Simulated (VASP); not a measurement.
A run of VASP 6.6.1:

INCAR

```
ALGO     = Fast           # electronic algorithm
EDIFF    = 1E-6           # SCF threshold, eV
ENCUT    = 520            # plane-wave cutoff, eV
GGA      = PE             # functional
ISIF     = 2              # what is computed and relaxed
ISMEAR   = -1             # smearing method
LASPH    = True           # aspherical terms in the spheres
LCHARG   = False          # write CHGCAR
LREAL    = Auto         
LWAVE    = False          # write WAVECAR
NBANDS   = 86             # bands
NELM     = 80             # most SCF steps
PREC     = Accurate       # precision mode
SIGMA    = 0.05           # smearing width, eV
```

Contents of KPOINTS:

```
Automatic mesh
0
Gamma
  2 2 2
  0.5 0.5 0.5
```

The input POSCAR:

```
InGaAs2
1.0
    4.2390378534     -4.2390378534     -5.9819559462
    4.2390378534      4.2390378534      5.9819559462
   -4.2390378534     -4.2390378534      5.9819559462
In Ga As
4 4 8
Direct
    0.5072467089      0.2614754952      0.7559494944
   -0.0023795494      0.2339144429      0.2511957228
    0.0150071790      0.7506785721      0.7444757494
    0.4790375954      0.7370165883      0.2363790443
    0.5062224199      0.2672582355      0.2614411135
   -0.0163494648      0.2460315789      0.7411019398
   -0.0017099399      0.7419440770      0.2536182890
    0.5170320662      0.7597838395      0.7501360134
    0.7693101861      0.6439663935      0.8825825689
    0.2423209076      0.6312654837      0.3943472171
    0.2519346458      0.1390001625      0.8844791154
    0.7400628653      0.1354599638      0.3774678286
    0.2447378476      0.1056574515      0.3578738829
    0.7448079279      0.1210398281      0.8799179300
    0.7523289742      0.6299284648      0.3733806259
    0.2513297915      0.6056290351      0.8624803626
```

Potentials or basis: VASP PAW PBE potentials, release 64 (In_d, Ga_d, As).

Run with:

```console
$ cat potpaw_PBE.64/In_d/POTCAR potpaw_PBE.64/Ga_d/POTCAR potpaw_PBE.64/As/POTCAR > POTCAR
$ mpirun -np 1 vasp_std > vasp.out
```

Hardware: 1 thread of Intel(R) Xeon(R) 6975P-C (Granite Rapids) (shared host).

Question: Estimate the wall time of this run.

Answer: Wall time 5.4 min on 1 thread of Intel(R) Xeon(R) 6975P-C (Granite Rapids), with other jobs on the host, peak memory 0.61 GiB. Counts: scf iterations 26, k points 4.
